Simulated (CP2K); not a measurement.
A run of CP2K 2026.2 is set up as follows.

hfs2_bands.inp

```
&GLOBAL
  PROJECT hfs2_bands
  RUN_TYPE ENERGY_FORCE
  PRINT_LEVEL LOW
&END GLOBAL
&FORCE_EVAL
  METHOD QS
  STRESS_TENSOR ANALYTICAL
  &DFT
    BASIS_SET_FILE_NAME BASIS_MOLOPT_UZH
    POTENTIAL_FILE_NAME GTH_POTENTIALS
    &MGRID
      CUTOFF 450
      REL_CUTOFF 60
      NGRIDS 5
    &END MGRID
    &QS
      METHOD GPW
      EPS_DEFAULT 1.0E-9
    &END QS
    &KPOINTS
      SCHEME MONKHORST-PACK 8 8 5
      GAMMA_CENTERED T
      SYMMETRY T
      SYMMETRY_BACKEND SPGLIB
    &END KPOINTS
    &SCF
      SCF_GUESS ATOMIC
      EPS_SCF 1.0E-6
      MAX_SCF 100
      ADDED_MOS 15
      CHOLESKY OFF
      EPS_EIGVAL 1.0E-7
      &DIAGONALIZATION ON
        ALGORITHM STANDARD
      &END DIAGONALIZATION
      &MIXING ON
        METHOD BROYDEN_MIXING
        ALPHA 0.4
        BETA 1.5
        NBUFFER 8
      &END MIXING
      &SMEAR ON
        METHOD FERMI_DIRAC
        ELECTRONIC_TEMPERATURE [K] 300.557
      &END SMEAR
    &END SCF
    &XC
      &XC_FUNCTIONAL
        &LDA_X
        &END LDA_X
        &LDA_C_PW
        &END LDA_C_PW
      &END XC_FUNCTIONAL
    &END XC
    &PRINT
      &KPOINTS ON
      &END KPOINTS
      &MULLIKEN ON
      &END MULLIKEN
      &MO ON
        ENERGIES T
        OCCUPATION_NUMBERS T
        &EACH
          QS_SCF 0
        &END EACH
        ADD_LAST NUMERIC
      &END MO
      &BAND_STRUCTURE
        FILE_NAME bands.bs
        ADDED_MOS 6
        &KPOINT_SET
          UNITS B_VECTOR
          NPOINTS 6
          SPECIAL_POINT GAMMA 0.00000000 0.00000000 0.00000000
          SPECIAL_POINT M 0.50000000 0.00000000 0.00000000
          SPECIAL_POINT K 0.33333333 0.33333333 0.00000000
          SPECIAL_POINT GAMMA 0.00000000 0.00000000 0.00000000
          SPECIAL_POINT A 0.00000000 0.00000000 0.50000000
          SPECIAL_POINT L 0.50000000 0.00000000 0.50000000
          SPECIAL_POINT H 0.33333333 0.33333333 0.50000000
          SPECIAL_POINT A 0.00000000 0.00000000 0.50000000
        &END KPOINT_SET
        &KPOINT_SET
          UNITS B_VECTOR
          NPOINTS 6
          SPECIAL_POINT L 0.50000000 0.00000000 0.50000000
          SPECIAL_POINT M 0.50000000 0.00000000 0.00000000
        &END KPOINT_SET
        &KPOINT_SET
          UNITS B_VECTOR
          NPOINTS 6
          SPECIAL_POINT K 0.33333333 0.33333333 0.00000000
          SPECIAL_POINT H 0.33333333 0.33333333 0.50000000
        &END KPOINT_SET
      &END BAND_STRUCTURE
    &END PRINT
  &END DFT
  &SUBSYS
    &CELL
      A 3.6396641800 0.0000000000 0.0000000000
      B -1.8198320900 3.1520416411 0.0000000000
      C 0.0000000000 0.0000000000 6.0555624700
      PERIODIC XYZ
    &END CELL
    &COORD
      SCALED
      Hf  0.0000000000 0.0000000000 0.0000000000
      S   0.3333333333 0.6666666667 0.2360479500
      S   0.6666666667 0.3333333333 0.7639520500
    &END COORD
    &KIND Hf
      BASIS_SET TZVP-MOLOPT-PBE-GTH-q12
      POTENTIAL GTH-PADE-q12
    &END KIND
    &KIND S
      BASIS_SET TZVP-MOLOPT-PBE-GTH-q6
      POTENTIAL GTH-PADE-q6
    &END KIND
    &PRINT
      &ATOMIC_COORDINATES ON
      &END ATOMIC_COORDINATES
      &CELL ON
      &END CELL
      &SYMMETRY ON
      &END SYMMETRY
    &END PRINT
  &END SUBSYS
  &PRINT
    &FORCES ON
    &END FORCES
    &STRESS_TENSOR ON
    &END STRESS_TENSOR
  &END PRINT
&END FORCE_EVAL
```

Potentials or basis: GTH_POTENTIALS Hf GTH-PADE-q12, S GTH-PADE-q6; TZVP-MOLOPT-PBE-GTH basis.

Command:

```console
$ OMP_NUM_THREADS=1 cp2k.psmp -i hfs2_bands.inp -o hfs2_bands.out
```

(1) Predict the pressure.

(2) Predict the largest force.

(3) What does it give for the band gap on the k mesh?

## Answers

(1) -8.0 GPa.

(2) 0.437 eV/Å.

(3) 1.27 eV, indirect (least direct gap 1.99 eV).

Caveat: spin-orbit coupling is left out, which moves the levels of the heavy elements; the basis of atomic orbitals isn't converged, which shifts pressures, moduli and gaps.

**Experimental background.**

From “Stress-Tuned Optical Transitions in Layered 1T-MX2 (M= Hf, Zr, Sn; X= S, Se) Crystals”, 2022, arxiv:2210.12074, for a bulk crystal of HfS2: band gap 1.96 eV (indirect).

Measured gap of HfS2: 1.96 eV (indirect; quoted in “Stress-Tuned Optical Transitions in Layered 1T-MX2 (M= Hf, Zr, Sn; X= S, Se) Crystals”, 2022, arxiv:2210.12074). This calculation gives 1.26 eV (-0.70 eV). Spin-orbit coupling on Hf is left out. The value is that of LDA in an atomic basis (GTH_POTENTIALS Hf GTH-PADE-q12, S GTH-PADE-q6; TZVP-MOLOPT-PBE-GTH basis), whose error adds to the functional's,, without temperature or zero-point motion. Semilocal functionals fall short of measured gaps as a rule. The cell is a database's relaxed one, not the measured one, which moves gaps too.

The LDA band structure behind this (3 atoms in its input) took 25 s of wall time on one thread of Arm Neoverse V2. The host was shared with other jobs, which can slow a run.
